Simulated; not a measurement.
## How far is PAW off for TaAl3?

```xyz
4
Lattice="-1.9077 1.9077 4.2414 1.9077 -1.9077 4.2414 1.9077 1.9077 -4.2414" Properties=species:S:1:pos:R:3 pbc="T T T"
Ta    0.0000    0.0000    4.2414
Al    0.0000    0.0000    0.0000
Al    0.0000    1.9077    2.1207
Al    1.9077    0.0000    2.1207
```

Atoms are numbered in the order listed.

The conventional cell has a = 3.815 Å, b = 3.815 Å, c = 8.483 Å, α = 90.00°, β = 90.00°, γ = 90.00°. Ta (atom 1) is surrounded by 12 Al at 2.70 to 2.85 Å. Al (atom 2) has 4 Ta at 2.70 Å and 8 Al at 2.85 Å as nearest neighbours. Al (atom 3) is surrounded by 8 Al at 2.70 to 2.85 Å and 4 Ta at 2.85 Å.

The cell comes from COD entry 4312726, which wasn't checked; take it as a given geometry. The listed cell was then made from it by scaling, straining or moving an atom.

No spin–orbit coupling, which matters for the heavy atoms here.

Methods: DFT, LDA, PAW with the program's default frozen-core files, scalar-relativistic; DFT, LDA, all-electron PAW with datasets made for the crystal, scalar-relativistic; DFT, LDA, all-electron LAPW, scalar-relativistic.

For PAW: a Γ-centred 15×15×15 k mesh, Fermi–Dirac smearing of 0.05 eV, cutoff 420 eV, no spin polarisation; the PAW files were made with PBE, and the program remakes their frozen cores for this functional. The crystal-made all-electron datasets (AE datasets) take a cutoff of 260 eV at this cell. LAPW targets a basis error of 1 meV/atom. The runs share mesh, smearing and spin set-up. Plane-wave (PAW) pressures include the program's estimate of the Pulay term.

Stress and pressure are positive in compression.

The change that made this cell: volume scaled by 0.98.

Spin–orbit coupling is left out, which moves gradients at and beside heavy atoms by some per cent and at worst by a factor of two.

In a metal, gradients converge slowly with the k mesh: the values move by tens of per cent from one mesh to another, at times in sign, so only the comparison on one mesh counts.

```csv
quantity,PAW,AE datasets,LAPW
pressure (GPa),-2.13,-2.27,-2.27
stress xx (GPa),-2.17,-2.32,-2.32
stress zz (GPa),-2.06,-2.18,-2.18
largest principal field gradient Vzz at Ta1 (10²¹ V/m²),-24.19,-23.84,–
largest principal field gradient Vzz at Al2 (10²¹ V/m²),4.37,4.37,–
largest principal field gradient Vzz at Al3 (10²¹ V/m²),-0.97,-0.97,–
```

PAW's pressure differs from the LAPW value by +0.13 GPa. Datasets made for the crystal and LAPW share parts of one code, so their agreement isn't an independent check.

Cost: 3 timed runs behind this (inputs of 4 atoms) took 20 s to 2.8 min of wall time each, on one thread of Arm Neoverse V2. Launch command: `dft run input.yaml --threads 1 --pin off --max-ram 4096MiB --backend cpu --events-out ev --progress --plain --runs-dir out`. The hosts were shared, and the program was a development build.
